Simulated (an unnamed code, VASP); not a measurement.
One calculation of ScAl, two programs

```
Sc Al
1.0
     3.51426    0.00000    0.00000
     0.00000    3.51426    0.00000
     0.00000    0.00000    3.51426
Sc Al
1 1
Direct
  0.50000 0.50000 0.50000
  0.00000 0.00000 0.00000
```

Change from the starting cell: equal strain along all axes, cell held, atoms relaxed: +4.0 %.

Alike in both runs: task single point; functional PBE; k mesh 12 × 12 × 12; occupations gaussian, width 0.1 eV; no spin polarisation.

|  | VASP | unnamed code |
| --- | --- | --- |
| version | VASP 6.6.1 | unnamed code |
| potentials or method | VASP PAW PBE potentials, release 64 (Sc_sv, Al) | scalar-relativistic, plane waves, PAW |
| plane-wave cutoff (eV) | 520 | 420 |
| valence electrons in the cell | 14 | 14 |

```tsv
	VASP	unnamed code	unnamed code less VASP
gap on the k mesh at the Fermi level (eV)	none	none	-
pressure (GPa)	-7.0	-7.0	-0.02
```

A gap of «none» marks a metal or a gap that the smearing closes.
